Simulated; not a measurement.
Crystal: NaNiO2.

```
Ni Na O
1.0
     2.66500   -1.43000    0.00000
     2.66500    1.43000    0.00000
    -1.95766    0.00000    5.23600
Ni Na O
1 1 2
Direct
  0.00000 0.00000 0.00000
  0.50000 0.50000 0.50000
  0.72200 0.72200 0.20500
  0.27800 0.27800 0.79500
```

```yaml
Program: an electronic-structure code
Task: relaxation of cell and atoms
Functional: BLYP
Dispersion: D4
Potentials_or_basis: built-in PAW
Cutoff: "420 eV (not typed: the program's choice for these potentials)"
k_mesh: 11 × 11 × 5
Occupations: fermi-dirac, width 0.05 eV
Spin: collinear spin, ferromagnetic start
Starting_moments: "[1.0, 0.0, 0.0, 0.0] μB"
```

At the start: volume 9.98 Å³/atom.

**Question.** How do energy, volume and symmetry change on relaxing?

**Answer.** It ends after 10 steps and the volume is 10.22 Å³/atom (+2.4 %); space group C2/m (No. 12, to 0.05 Å); moment 1.00 μB per cell.

The path:
```csv
step,energy change (eV),largest force (eV/Å),volume (Å³)
1,0.0000,0.6739,39.91
2,-0.0252,0.3371,40.21
3,-0.0350,0.1017,40.41
4,-0.0381,0.0729,40.73
5,-0.0391,0.0243,40.74
6,-0.0391,0.0024,40.74
7,-0.0445,0.0031,40.74
8,-0.0441,0.0019,40.87
9,-0.0440,0.0005,40.88
10,-0.0447,0.0005,40.88
```

Final structure:
```yaml
crystal:
  lattice:
    - [2.74181, -1.42928, -0.01577]
    - [2.74181, 1.42928, -0.01577]
    - [-2.04507, 0.00000, 5.22794]
  atoms:
    - { symbol: Ni, position: [0.00000, 0.00000, 0.00000] }
    - { symbol: Na, position: [0.50000, 0.50000, 0.50000] }
    - { symbol: O, position: [0.71053, 0.71053, 0.19935] }
    - { symbol: O, position: [0.28947, 0.28947, 0.80065] }
```

Caveat: the plane-wave basis is chosen anew once the cell has moved, so the energies of steps on either side of that aren't comparable; the pressure holds a Pulay correction of +0.8 GPa for the finite cutoff; a cell with one magnetic atom can't hold antiferromagnetic order, which such compounds often take; the PAW data sets come from PBE, with cores solved anew for the run's functional, which leaves a small shift of forces and pressure.

Time and hardware: the BLYP+D4 cell relaxation behind this (4 atoms in its input) took 86 s of wall time on 2 threads of Intel Xeon Platinum 8488C (Sapphire Rapids), with a peak memory of 0.65 GiB. Launch command: `dft run input.yaml --threads 2 --pin off --max-ram 5632MiB --backend cpu --events-out ev --progress --plain --runs-dir out`. The host was shared, so the time is rough. The program was a development build.
